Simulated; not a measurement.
## AlN with Ge replacing N: Gradients around a point defect

Defect: Ge replacing N, cell charge -1, 48 atoms; a supercell of AlN (wurtzite type, P6_3mc) built from a COD entry, with the ions relaxed around the defect (PBE).

```cif
data_structure
_symmetry_space_group_name_H-M 'P 1'
_symmetry_Int_Tables_number 1
_cell_length_a 9.3390
_cell_length_b 6.2260
_cell_length_c 9.9620
_cell_angle_alpha 90.000
_cell_angle_beta 90.000
_cell_angle_gamma 120.000
_cell_volume 501.63
loop_
_atom_site_label
_atom_site_type_symbol
_atom_site_fract_x
_atom_site_fract_y
_atom_site_fract_z
_atom_site_occupancy
Al1 Al 0.11133 0.33323 0.96248 1
Al2 Al 0.11010 0.33287 0.48320 1
Al3 Al 0.11620 0.83701 0.99956 1
Al4 Al 0.10805 0.83080 0.50416 1
Al5 Al 0.44118 0.33015 0.99970 1
Al6 Al 0.44784 0.33460 0.50440 1
Al7 Al 0.44236 0.83238 0.00037 1
Al8 Al 0.45101 0.83981 0.50353 1
Al9 Al 0.78052 0.33212 0.00155 1
Al10 Al 0.77616 0.33874 0.50357 1
Al11 Al 0.77897 0.83752 0.00254 1
Al12 Al 0.77340 0.82335 0.50253 1
Al13 Al 0.23683 0.15165 0.26251 1
Al14 Al 0.22346 0.16455 0.73927 1
Al15 Al 0.24079 0.70640 0.26257 1
Al16 Al 0.22480 0.67159 0.73910 1
Al17 Al 0.56047 0.17638 0.25058 1
Al18 Al 0.55706 0.16848 0.75424 1
Al19 Al 0.54501 0.65375 0.24932 1
Al20 Al 0.55618 0.66647 0.75410 1
Al21 Al 0.85110 0.13629 0.26374 1
Al22 Al 0.88503 0.16342 0.73841 1
Al23 Al 0.89432 0.67247 0.24742 1
Al24 Al 0.88864 0.66681 0.75504 1
Ge25 Ge 0.10355 0.32872 0.18615 1
N26 N 0.11087 0.33345 0.68475 1
N27 N 0.11782 0.83736 0.19078 1
N28 N 0.10575 0.82892 0.69023 1
N29 N 0.44809 0.32731 0.19010 1
N30 N 0.44892 0.33646 0.69200 1
N31 N 0.45573 0.85038 0.19207 1
N32 N 0.45117 0.83865 0.69147 1
N33 N 0.77310 0.33787 0.19147 1
N34 N 0.77642 0.33876 0.69169 1
N35 N 0.76380 0.81472 0.19277 1
N36 N 0.77528 0.82491 0.69119 1
N37 N 0.22764 0.16113 0.45264 1
N38 N 0.22642 0.16181 0.92617 1
N39 N 0.22951 0.68191 0.45280 1
N40 N 0.22739 0.67821 0.92642 1
N41 N 0.55726 0.17013 0.44154 1
N42 N 0.55696 0.16817 0.94271 1
N43 N 0.55264 0.66269 0.44088 1
N44 N 0.55465 0.66548 0.94359 1
N45 N 0.87575 0.15628 0.45375 1
N46 N 0.88020 0.15942 0.92615 1
N47 N 0.88964 0.66776 0.43944 1
N48 N 0.89063 0.66869 0.94536 1
```

Atom numbers follow the list; atoms alike are taken as one site, whose name carries the number of the first.

The defect sits at fractional position (0.1035, 0.3287, 0.1862).

All values are calculated (DFT, PBE, plane waves and PAW, scalar-relativistic, 420 eV cutoff, Γ-centred 3×4×2 k-points, Fermi–Dirac smearing 0.01 eV, cell charge -1), not measured.

Conventions: |V_zz| ≥ |V_yy| ≥ |V_xx|, η = (V_xx − V_yy)/V_zz, C_Q = eQV_zz/h.

Moments used: Q(73Ge) = -196.0 mb; Q(27Al) = 146.6 mb; Q(14N) = 20.44 mb.

The last gradient column comes from a run on the pure host: its own cell of 4 atoms at the same lattice, PBE, 12×12×7 k-points, ions relaxed with PBE. Small differences can come from the two k-meshes. Its pressure is 4 GPa.

**Question.** List the sites by distance from the defect with their parameters.

**Answer.** The run is not spin-polarised.

```tsv
site	atoms alike	distance (Å)	to the next image (Å)	V_zz (10²¹ V/m²)	η	C_Q (MHz)	V_zz (η) in the pure host
Ge	1	0.00	6.23	5.79	0.84	-27.5	N -0.017 (0.00)
Al13	1	2.17	4.69	-1.32	0.92	-4.69	0.48 (0.00)
Al15	1	2.18	4.71	-1.24	0.98	-4.38	0.48 (0.00)
Al21	1	2.18	6.29	0.95	0.60	3.36	0.48 (0.00)
Al1	1	2.23	6.61	0.58	0.30	2.06	0.48 (0.00)
Al2	1	2.96	6.89	2.24	0.01	7.95	0.48 (0.00)
N27	1	3.10	3.13	-3.79	0.26	-1.87	-0.017 (0.00)
N33	1	3.12	5.34	-2.32	0.31	-1.14	-0.017 (0.00)
N32	1	5.88	5.97	-0.61	0.37	-0.300	-0.017 (0.00)
Al18	1	6.36	6.45	-0.27	0.91	-0.940	0.48 (0.00)
```

The nearest sites are listed, then the nearest (where missing) and the farthest of each element, and those where the tensor moves most: 10 of 48 sites, with |V_zz| up to 1.84 on the others.

Against the pure host, among the host's own atoms, the gradient tensor moves most on N27 at 3.10 Å, by 3.80 along its most changed direction (V_zz from -0.017 to -3.79); on Al18, the farthest listed (6.36 Å), it moves by 0.73. On Al13 and Al15 the largest value lies along another axis than in the host, so the two V_zz can't be compared directly.

The impurity has 4 Al at 2.17–2.23 Å; also 12 N at 3.10–3.27 Å.

The defect repeats with the cell of 48 atoms, so it feels its images. N27, N32 and Al18 lie about as near to a second image as to the first, so V_zz and η there (zeros too) aren't those beside a lone defect. The shape of the repeated cell lowers the symmetry of the defect's site from 3m to 1, so η and the spread among like neighbours partly reflect the cell. A uniform background compensates the cell's charge. The cell keeps the host's lattice, and with the defect in it the PBE pressure is 10 GPa (in a charged cell this depends on the convention for the mean potential). Where η is near 1 the sign of V_zz means little.

Of two timed runs behind this (inputs of 4 to 48 atoms), the shorter took 25 s of wall time and the longer 10 min, on one thread of Arm Neoverse N1 or Arm Neoverse V2. Launch command: `dft run input.yaml --threads 1 --pin off --max-ram 3072MiB --backend cpu --events-out ev --progress --plain --runs-dir out`. The machines were shared, and the program was a development build.
